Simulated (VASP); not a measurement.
# CuCl (P6_3mc) in VASP: notebook

The runs below take CuCl through band structure, with LDA, PBEsol.

Everything below comes from runs of VASP 6.6.1. Logs are shortened: lines on timing, memory, paths and dates and some standing lists are left out, and cuts for length are marked.

## 1. The crystal as given

Symmetry: P6_3mc, No. 186, hexagonal system. Conventional cell: a = 3.910 Å, b = 3.910 Å, c = 6.420 Å, α = 90.00°, β = 90.00°, γ = 120.00°. Around Cu (site symmetry 3m) lie 4 Cl at 2.38 to 2.47 Å. Around Cl (site symmetry 3m) lie 4 Cu at 2.38 to 2.47 Å.

## 2. Band structure, LDA

Contents of POSCAR:

```
CuCl
1.0
    3.9100000000      0.0000000000      0.0000000000
   -1.9550000000      3.3861593288      0.0000000000
    0.0000000000      0.0000000000      6.4200000000
Cu Cl
2 2
Direct
    0.6666666667      0.3333333333      0.5000000000
    0.3333333333      0.6666666667      0.0000000000
    0.6666666667      0.3333333333      0.8850000000
    0.3333333333      0.6666666667      0.3850000000
```

Contents of INCAR.step1:

```
PREC = Accurate
ENCUT = 520
EDIFF = 1E-6
ISMEAR = 0
SIGMA = 0.02
LREAL = False
LASPH = True
NELM = 100
ALGO = Normal
ISIF = 2
LWAVE = False
LCHARG = True
LMAXMIX = 4
NBANDS = 26
```

Contents of KPOINTS.step1:

```
regular mesh
0
Gamma
  8 8 4
```

Contents of INCAR.step2:

```
PREC = Accurate
ENCUT = 520
EDIFF = 1E-6
ISMEAR = 0
SIGMA = 0.05
LREAL = False
LASPH = True
NELM = 100
ALGO = Normal
ISIF = 2
LWAVE = False
LCHARG = False
LMAXMIX = 4
NBANDS = 26
ICHARG = 11
```

Contents of KPOINTS.step2:

```
path GMKGALHA,LM,KH
20
line-mode
reciprocal
 0.0000000000  0.0000000000  0.0000000000  G
 0.5000000000  0.0000000000  0.0000000000  M

 0.5000000000  0.0000000000  0.0000000000  M
 0.3333333333  0.3333333333  0.0000000000  K

 0.3333333333  0.3333333333  0.0000000000  K
 0.0000000000  0.0000000000  0.0000000000  G

 0.0000000000  0.0000000000  0.0000000000  G
 0.0000000000  0.0000000000  0.5000000000  A

 0.0000000000  0.0000000000  0.5000000000  A
 0.5000000000  0.0000000000  0.5000000000  L

 0.5000000000  0.0000000000  0.5000000000  L
 0.3333333333  0.3333333333  0.5000000000  H

 0.3333333333  0.3333333333  0.5000000000  H
 0.0000000000  0.0000000000  0.5000000000  A

 0.5000000000  0.0000000000  0.5000000000  L
 0.5000000000  0.0000000000  0.0000000000  M

 0.3333333333  0.3333333333  0.0000000000  K
 0.3333333333  0.3333333333  0.5000000000  H
```

Potentials or basis: VASP PAW LDA potentials, release 64 (Cu, Cl).

Started as:

```console
> cat potpaw_LDA.64/Cu/POTCAR potpaw_LDA.64/Cl/POTCAR > POTCAR
> cp INCAR.step1 INCAR
> cp KPOINTS.step1 KPOINTS
> mpirun -np 1 vasp_std > vasp.out
> cp INCAR.step2 INCAR
> cp KPOINTS.step2 KPOINTS
> mpirun -np 1 vasp_std > vasp.out
```

OUTCAR:

```text
PREC = Accurate
   ENCUT = 520
   EDIFF = 1E-6
   ISMEAR = 0
   LREAL = False
   LASPH = True
   NELM = 100
   ISIF = 2
   ICHARG = 11

 ion  position               nearest neighbor table
   1  0.667  0.333  0.500-   4 2.38   4 2.38   4 2.38   3 2.47
   2  0.333  0.667  0.000-   3 2.38   3 2.38   3 2.38   4 2.47
   3  0.667  0.333  0.885-   2 2.38   2 2.38   2 2.38   1 2.47
   4  0.333  0.667  0.385-   1 2.38   1 2.38   1 2.38   2 2.47

  LATTYP: Found a hexagonal cell.
 ALAT       =     3.9100000000
 C/A-ratio  =     1.6419437340

  Lattice vectors:

 A1 = (   3.9100000000,   0.0000000000,   0.0000000000)
 A2 = (  -1.9550000000,   3.3861593288,   0.0000000000)
 A3 = (   0.0000000000,   0.0000000000,   6.4200000000)

Analysis of symmetry for initial positions (statically):
=====================================================================
 Subroutine PRICEL returns:
 Original cell was already a primitive cell.

 Routine SETGRP: Setting up the symmetry group for a
 hexagonal supercell.

 Subroutine GETGRP returns: Found 12 space group operations
 (whereof  6 operations were pure point group operations)
 out of a pool of 24 trial point group operations.

The static configuration has the point symmetry C_3v.
 The point group associated with its full space group is C_6v.

Analysis of symmetry for dynamics (positions and initial velocities):
=====================================================================
 Subroutine PRICEL returns:
 Original cell was already a primitive cell.

 Routine SETGRP: Setting up the symmetry group for a
 hexagonal supercell.

 Subroutine GETGRP returns: Found 12 space group operations
 (whereof  6 operations were pure point group operations)
 out of a pool of 24 trial point group operations.

The dynamic configuration has the point symmetry C_3v.
 The point group associated with its full space group is C_6v.

 Subroutine INISYM returns: Found 12 space group operations
 (whereof  6 operations are pure point group operations),
 and found     1 'primitive' translations

----------------------------------------------------------------------------------------

                                     Primitive cell

  volume of cell :      85.0000

  direct lattice vectors                    reciprocal lattice vectors
     3.910000000  0.000000000  0.000000000     0.255754476  0.147659915  0.000000000
    -1.955000000  3.386159329  0.000000000     0.000000000  0.295319831  0.000000000
     0.000000000  0.000000000  6.420000000     0.000000000  0.000000000  0.155763240

  length of vectors
     3.910000000  3.910000000  6.420000000     0.295319831  0.295319831  0.155763240

  position of ions in fractional coordinates (direct lattice)
     0.666666667  0.333333333  0.500000000
     0.333333333  0.666666667  0.000000000
     0.666666667  0.333333333  0.885000000
     0.333333333  0.666666667  0.385000000

  ion indices of the primitive-cell ions
   primitive index   ion index
                 1           1
                 2           2
                 3           3
                 4           4

----------------------------------------------------------------------------------------

 KPOINTS: path GMKGALHA,LM,KH

Interpolating k-points between supplied coordinates.

 Line segments in fractional coordinates (reciprocal lattice):
    0.000000  0.000000  0.000000  ...  0.500000  0.000000  0.000000
    0.500000  0.000000  0.000000  ...  0.333333  0.333333  0.000000
    0.333333  0.333333  0.000000  ...  0.000000  0.000000  0.000000
    0.000000  0.000000  0.000000  ...  0.000000  0.000000  0.500000
    0.000000  0.000000  0.500000  ...  0.500000  0.000000  0.500000
    0.500000  0.000000  0.500000  ...  0.333333  0.333333  0.500000
    0.333333  0.333333  0.500000  ...  0.000000  0.000000  0.500000
    0.500000  0.000000  0.500000  ...  0.500000  0.000000  0.000000
    0.333333  0.333333  0.000000  ...  0.333333  0.333333  0.500000

 Generated    20 points on each line segment, for a total of    180 k-points:

 Following reciprocal coordinates:
            Coordinates               Weight
  0.000000  0.000000  0.000000      0.005556
  0.026316  0.000000  0.000000      0.005556
  0.052632  0.000000  0.000000      0.005556
  0.078947  0.000000  0.000000      0.005556
  0.105263  0.000000  0.000000      0.005556
  0.131579  0.000000  0.000000      0.005556
[... 16 lines left out ...]
  0.482456  0.035088  0.000000      0.005556
  0.473684  0.052632  0.000000      0.005556
 [... further k-points ...]
   k-points           NKPTS =    180   k-points in BZ     NKDIM =    180   number of bands    NBANDS=     26
   number of dos      NEDOS =    301   number of ions     NIONS =      4
   total plane-waves  NPLWV =  43200
   dimension x,y,z NGX =    30 NGY =   30 NGZ =   48
   dimension x,y,z NGXF=    60 NGYF=   60 NGZF=   96
   ions per type =               2   2
   NGX,Y,Z   is equivalent  to a cutoff of  12.76, 12.76, 12.43 a.u.
   NGXF,Y,Z  is equivalent  to a cutoff of  25.51, 25.51, 24.86 a.u.
 SYSTEM =  unknown system
   PREC   = accura    normal or accurate (medium, high low for compatibility)
   ISTART =      0    job   : 0-new  1-cont  2-samecut
   ICHARG =     11    charge: 1-file 2-atom 10-const
   ISPIN  =      1    spin polarized calculation?
   LNONCOLLINEAR =      F non collinear calculations
   LSORBIT =      F    spin-orbit coupling
   LASPH  =      T    aspherical Exc in radial PAW
   ENCUT  =  520.0 eV  38.22 Ry    6.18 a.u.   7.27  7.27 11.94*2*pi/ulx,y,z
   NELM   =    100;   NELMIN=  2; NELMDL=  0     # of ELM steps
   EDIFF  = 0.1E-05   stopping-criterion for ELM
   LREAL  =      F    real-space projection
   EDIFFG = 0.1E-04   stopping-criterion for IOM
   NSW    =      0    number of steps for IOM
   IBRION =     -1    ionic relax: 0-MD 1-quasi-New 2-CG
   NFREE  =      0    steps in history (QN), initial steepest desc. (CG)
   ISIF   =      2    stress and relaxation
   ISYM   =      2    0-nonsym 1-usesym 2-fastsym
   POTIM  = 0.5000    time-step for ionic-motion
   TEBEG  =    0.0;   TEEND  =   0.0 temperature during run
   PSTRESS=    0.0 pullay stress
   NELECT =      36.0000    total number of electrons
   NUPDOWN=      -1.0000    fix difference up-down
   EMIN   =  10.00;   EMAX   =-10.00  energy-range for DOS
   EFERMI =   0.00;   METHOD = LEGACY
   ISMEAR =     0;   SIGMA  =   0.05  broadening in eV -4-tet -1-fermi 0-gaus
   EFERMI_NEDOS =   21; number of points for ismear=-14 and -15
   IALGO  =     38    algorithm
   IMIX   =      4    mixing-type and parameters
     AMIX     =   0.40;   BMIX     =  1.00
     AMIX_MAG =   1.60;   BMIX_MAG =  1.00
  volume/ion in A,a.u.               =      21.25       143.40
  Fermi-wavevector in a.u.,A,eV,Ry     =   1.229427  2.323279 20.565067  1.511490
  Thomas-Fermi vector in A             =   2.364314
   LORBIT       =      0    0 simple, 1 ext, 2 COOP (PROOUT), +10 PAW based schemes
   GGA     = CA    functional components
   LHFCALC =     F    Hartree Fock is set to
   AEXX    =    0.0000 exact exchange contribution
   IVDW    =     0    specifies the selected vdW correction
   LEPSILON=     F    determine dielectric tensor
   LRPA    =     F    only Hartree local field effects (RPA)
 non-spin polarized calculation
 Gauss-broadening in eV      SIGMA  =   0.05
  energy-cutoff  :      520.00
  volume of cell :       85.00
 maximum number of plane-waves:      2328
 NGX is ok and might be reduce to    30

 number of electron      35.9999979 magnetization

 Free energy of the ion-electron system (eV)
  ---------------------------------------------------
  ext. energy  EPLUGINS =         0.00000000
  ---------------------------------------------------
  free energy    TOTEN  =       -14.69764175 eV

  energy without entropy =      -14.69764170  energy(sigma->0) =      -14.69764172

 E-fermi :   3.0709     XC(G=0):  -9.5626

 val. band max:        2.9032713220   @ k =   0.0000   0.0000   0.0000
 cond. band min:       3.2292111656   @ k =   0.0000   0.0000   0.0000
 fundamental gap:      0.3259398436
 Fermi energy:         3.0709308939

 k-point     1 :       0.0000    0.0000    0.0000
  band No.  band energies     occupation
      1     -13.5970      2.00000
      2     -13.2175      2.00000
      3      -3.2101      2.00000
      4      -1.7770      2.00000
      5      -1.7770      2.00000
      6      -1.7260      2.00000
[... 18 lines left out ...]
     25      10.4901      0.00000
     26      10.4901      0.00000

 k-point     2 :       0.0263    0.0000    0.0000
  band No.  band energies     occupation
      1     -13.5947      2.00000
      2     -13.2163      2.00000
      3      -3.2058      2.00000
      4      -1.7872      2.00000
      5      -1.7785      2.00000
      6      -1.7370      2.00000
[... 18 lines left out ...]
     25      10.4675      0.00000
     26      10.5043      0.00000

 k-point     3 :       0.0526    0.0000    0.0000
  band No.  band energies     occupation
      1     -13.5881      2.00000
      2     -13.2128      2.00000
      3      -3.1929      2.00000
      4      -1.8181      2.00000
      5      -1.7826      2.00000
      6      -1.7688      2.00000
[... 18 lines left out ...]
     25      10.4036      0.00000
     26      10.5466      0.00000

 k-point     4 :       0.0789    0.0000    0.0000
  band No.  band energies     occupation
      1     -13.5772      2.00000
      2     -13.2071      2.00000
      3      -3.1716      2.00000
      4      -1.8698      2.00000
      5      -1.8181      2.00000
      6      -1.7886      2.00000
[... 18 lines left out ...]
     25      10.3116      0.00000
     26      10.6158      0.00000

 k-point     5 :       0.1053    0.0000    0.0000
  band No.  band energies     occupation
      1     -13.5621      2.00000
      2     -13.1993      2.00000
      3      -3.1423      2.00000
      4      -1.9414      2.00000
      5      -1.8809      2.00000
      6      -1.7956      2.00000
[... 18 lines left out ...]
     25      10.2239      0.00000
     26      10.7102      0.00000

 k-point     6 :       0.1316    0.0000    0.0000
  band No.  band energies     occupation
      1     -13.5433      2.00000
      2     -13.1898      2.00000
      3      -3.1055      2.00000
      4      -2.0295      2.00000
      5      -1.9545      2.00000
      6      -1.8033      2.00000
[... 427 lines left out ...]
 k-point    21 :       0.5000    0.0000    0.0000
  band No.  band energies     occupation
      1     -13.2053      2.00000
      2     -13.0823      2.00000
      3      -3.2176      2.00000
      4      -2.9153      2.00000
      5      -2.2087      2.00000
      6      -1.8779      2.00000
[... 18 lines left out ...]
     25      11.1968      0.00000
     26      12.5462      0.00000

 k-point    22 :       0.4912    0.0175    0.0000
  band No.  band energies     occupation
      1     -13.2049      2.00000
      2     -13.0823      2.00000
      3      -3.2159      2.00000
      4      -2.9141      2.00000
      5      -2.2078      2.00000
      6      -1.8812      2.00000
[... 18 lines left out ...]
     25      11.2060      0.00000
     26      12.5354      0.00000

 k-point    23 :       0.4825    0.0351    0.0000
  band No.  band energies     occupation
      1     -13.2038      2.00000
      2     -13.0822      2.00000
      3      -3.2106      2.00000
      4      -2.9106      2.00000
      5      -2.2054      2.00000
      6      -1.8913      2.00000
[... 18 lines left out ...]
     25      11.2318      0.00000
     26      12.5183      0.00000

 k-point    24 :       0.4737    0.0526    0.0000
  band No.  band energies     occupation
      1     -13.2019      2.00000
      2     -13.0821      2.00000
      3      -3.2019      2.00000
      4      -2.9048      2.00000
      5      -2.2013      2.00000
      6      -1.9078      2.00000
[... 18 lines left out ...]
     25      11.2708      0.00000
     26      12.4923      0.00000

 [... further k-points ...]
[... 5 lines left out ...]
  --------------------------------------------------------------------------------------
  -------------------------------------------------------------------------------------
  Total       -2.4680221     -2.4680221     -3.3295326      0.0000000      0.0000000      0.0000000
  in kB      -46.5200804    -46.5200804    -62.7588063      0.0000000      0.0000000      0.0000000
  external PRESSURE =     -51.9329890 kB  Pullay stress =       0.0000000 kB

 VOLUME and BASIS-vectors are now :
 -----------------------------------------------------------------------------
  energy-cutoff  :      520.00
  volume of cell :       85.00
      direct lattice vectors                 reciprocal lattice vectors
     3.910000000  0.000000000  0.000000000     0.255754476  0.147659915  0.000000000
    -1.955000000  3.386159329  0.000000000     0.000000000  0.295319831  0.000000000
     0.000000000  0.000000000  6.420000000     0.000000000  0.000000000  0.155763240

 POSITION                                       TOTAL-FORCE (eV/Angst)
 -----------------------------------------------------------------------------------
      1.95500      1.12872      3.21000         0.000000      0.000000      0.198647
     -0.00000      2.25744      0.00000        -0.000000      0.000000      0.198647
      1.95500      1.12872      5.68170        -0.000000      0.000000     -0.198647
     -0.00000      2.25744      2.47170        -0.000000      0.000000     -0.198647
 -----------------------------------------------------------------------------------
    total drift:                               -0.000000     -0.000000     -0.023697

  FREE ENERGIE OF THE ION-ELECTRON SYSTEM (eV)
  ---------------------------------------------------
  free  energy   TOTEN  =       -14.6976417460 eV

  energy  without entropy=      -14.6976416995  energy(sigma->0) =      -14.69764172
```

Run time: 3.9 min. Hardware: 1 thread of Intel Xeon Platinum 8488C (Sapphire Rapids), shared host; peak memory 0.4 GiB.

Results:

| Property | Result |
| --- | --- |
| Band gap on the k mesh | 0.33 eV, direct |
| Band gap along the path | 0.33 eV, direct |

Levels at the corners of the path, in eV from the valence-band top:
```
point  band 15  band 16  band 17  band 18  band 19  band 20  band 21  band 22
    Γ    -0.43    -0.23     0.00     0.00     0.33     2.44     6.36     6.63
    M    -1.03    -1.02    -0.59    -0.57     3.12     3.82     4.67     5.45
    M    -1.03    -1.02    -0.59    -0.57     3.12     3.82     4.67     5.45
    K    -1.01    -0.99    -0.80    -0.80     4.40     4.40     4.62     6.30
    K    -1.01    -0.99    -0.80    -0.80     4.40     4.40     4.62     6.30
    Γ    -0.43    -0.23     0.00     0.00     0.33     2.44     6.36     6.63
    Γ    -0.43    -0.23     0.00     0.00     0.33     2.44     6.36     6.63
    A    -0.23    -0.23    -0.23    -0.23     1.94     1.94     5.64     5.64
    A    -0.23    -0.23    -0.23    -0.23     1.94     1.94     5.64     5.64
    L    -0.81    -0.81    -0.79    -0.79     3.17     3.17     5.10     5.10
    L    -0.81    -0.81    -0.79    -0.79     3.17     3.17     5.10     5.10
    H    -1.09    -1.09    -0.77    -0.77     4.14     4.14     5.61     5.61
    H    -1.09    -1.09    -0.77    -0.77     4.14     4.14     5.61     5.61
    A    -0.23    -0.23    -0.23    -0.23     1.94     1.94     5.64     5.64
    L    -0.81    -0.81    -0.79    -0.79     3.17     3.17     5.10     5.10
    M    -1.03    -1.02    -0.59    -0.57     3.12     3.82     4.67     5.45
    K    -1.01    -0.99    -0.80    -0.80     4.40     4.40     4.62     6.30
    H    -1.09    -1.09    -0.77    -0.77     4.14     4.14     5.61     5.61
```

Caveat: the log is that of the step along the path at fixed density, whose energy, stress, charges and moments have no meaning.

## 3. Band structure, PBEsol

POSCAR is that of step 2.

INCAR.step1, as its differences from that of step 2:

```diff
@@ -13,2 +13,3 @@
 LMAXMIX = 4
+GGA = PS
 NBANDS = 26
```

KPOINTS.step1 is that of step 2.

INCAR.step2, as its differences from that of step 2:

```diff
@@ -13,2 +13,3 @@
 LMAXMIX = 4
+GGA = PS
 NBANDS = 26
```

KPOINTS.step2 is that of step 2.

Potentials or basis: VASP PAW PBE potentials, release 64 (Cu, Cl).

Started as:

```console
> cat potpaw_PBE.64/Cu/POTCAR potpaw_PBE.64/Cl/POTCAR > POTCAR
> cp INCAR.step1 INCAR
> cp KPOINTS.step1 KPOINTS
> mpirun -np 1 vasp_std > vasp.out
> cp INCAR.step2 INCAR
> cp KPOINTS.step2 KPOINTS
> mpirun -np 1 vasp_std > vasp.out
```

It took 4.2 min on 1 thread of Intel Xeon Platinum 8488C (Sapphire Rapids), shared host; peak memory 0.42 GiB.

Results (log left out):

| Quantity | Value |
| --- | --- |
| Band gap on the k mesh | 0.33 eV, direct |
| Band gap along the path | 0.33 eV, direct |

Levels at the corners of the path, in eV from the valence-band top:
```tsv
point	band 16	band 17	band 18	band 19	band 20	band 21
Γ	-0.23	0.00	0.00	0.33	2.45	6.37
M	-1.00	-0.58	-0.56	3.12	3.82	4.66
M	-1.00	-0.58	-0.56	3.12	3.82	4.66
K	-0.97	-0.78	-0.78	4.39	4.39	4.61
K	-0.97	-0.78	-0.78	4.39	4.39	4.61
Γ	-0.23	0.00	0.00	0.33	2.45	6.37
Γ	-0.23	0.00	0.00	0.33	2.45	6.37
A	-0.23	-0.23	-0.23	1.94	1.94	5.63
A	-0.23	-0.23	-0.23	1.94	1.94	5.63
L	-0.80	-0.77	-0.77	3.17	3.17	5.08
L	-0.80	-0.77	-0.77	3.17	3.17	5.08
H	-1.06	-0.75	-0.75	4.13	4.13	5.61
H	-1.06	-0.75	-0.75	4.13	4.13	5.61
A	-0.23	-0.23	-0.23	1.94	1.94	5.63
L	-0.80	-0.77	-0.77	3.17	3.17	5.08
M	-1.00	-0.58	-0.56	3.12	3.82	4.66
K	-0.97	-0.78	-0.78	4.39	4.39	4.61
H	-1.06	-0.75	-0.75	4.13	4.13	5.61
```

Caveat: the log is that of the step along the path at fixed density, whose energy, stress, charges and moments have no meaning; the PAW data sets were made with another functional, which shifts forces and pressure a little.

## 4. For comparison

An earlier run on the cell as given: functional PBEsol; potentials or basis VASP PAW PBE potentials, release 64 (Cu, Cl); cutoff 520 eV; k mesh 8 × 8 × 4; occupations fermi-dirac, width 0.05 eV; no spin polarisation.

* Pressure: -5.8 GPa
* Largest force: 0.028 eV/Å
* Band gap on the k mesh: 0.33 eV, direct

## 5. Summary

| task | level | potentials or basis | smearing | gap on the mesh (eV) |
| --- | --- | --- | --- | --- |
| band structure | LDA | VASP PAW LDA potentials, release 64 (Cu, Cl) | gaussian 0.02 eV | 0.33 |
| band structure | PBEsol | VASP PAW PBE potentials, release 64 (Cu, Cl) | gaussian 0.02 eV | 0.33 |
| single point | PBEsol | VASP PAW PBE potentials, release 64 (Cu, Cl) | fermi-dirac 0.05 eV | 0.33 |

Alike in all rows: no spin polarisation; cell as given; k mesh 8 × 8 × 4; cutoff (eV) 520.

Caveats: the PAW data sets were made with another functional, which shifts forces and pressure a little (some runs).

Total energies depend on the potentials used, so only differences within one code and one set of settings carry meaning.
